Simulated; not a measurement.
Several inputs for SrLiGaF6

Cell: a Materials Project structure (computed, not necessarily an observed phase), atoms as given.

```cif
data_SrLiGaF6
_symmetry_space_group_name_H-M 'P-31c'
_symmetry_Int_Tables_number 163
_cell_length_a 5.2319
_cell_length_b 5.2319
_cell_length_c 10.4680
_cell_angle_alpha 90.000
_cell_angle_beta 90.000
_cell_angle_gamma 120.000
loop_
_atom_site_label
_atom_site_type_symbol
_atom_site_symmetry_multiplicity
_atom_site_Wyckoff_symbol
_atom_site_fract_x
_atom_site_fract_y
_atom_site_fract_z
Li Li 2 d 0.3333 0.6667 0.7500
Sr Sr 2 b 0.0000 0.0000 0.5000
Ga Ga 2 c 0.6667 0.3333 0.7500
F F 12 i 0.6411 0.0189 0.6453
```

One atom of each set is listed.

Reference run. Computed with an electronic-structure code: DFT, PBE, plane waves and PAW, scalar-relativistic, 420 eV cutoff, Γ-centred 5×5×3 k-points, Fermi–Dirac smearing 0.02 eV.

It gives V_zz (10²¹ V/m²) F 8.64 (η 0.28), Sr -3.09 (η 0.00), Ga 0.25 (η 0.00), among others. Each of these runs changes the input as listed (caps on SCF iterations aside):

A. kpoints.mp_grid.grid: [5, 5, 3] → [4, 4, 2]; hamiltonian.xc: pbe → rpbe
B. hamiltonian.pseudopotentials: {kind: paw} → {kind: nc}

**Question.** How does each run end, and how far do the gradients move?

**Answer.** 

```
run   F V_zz (η)   Sr V_zz (η)  Ga V_zz (η)  largest change of a gradient tensor, all atoms                                                                                                                                                                               note
  A  8.68 (0.28)  -3.07 (0.00)  0.25 (0.00)                                            0.06                                                                                                                   converged; another functional; mesh coarser than the reference's
  B            –             –            –                                               –  refused: output.efg without hamiltonian.pseudopotentials.kind: paw|paw_fr|all_electron or hamiltonian.pseudopotentials.kind: all_electron — the all-electron EFG reconstruction …
```

Run A moves a gradient tensor by up to 0.06, on F (V_zz from 8.64 to 8.68).

Run A changes kpoints.mp_grid.grid, hamiltonian.xc together, so the table can't tell their shares apart.

On the reference run: Without spin–orbit coupling (the program notes it for Sr) the gradients can shift by some per cent, and by up to a factor of two, as the program warns.
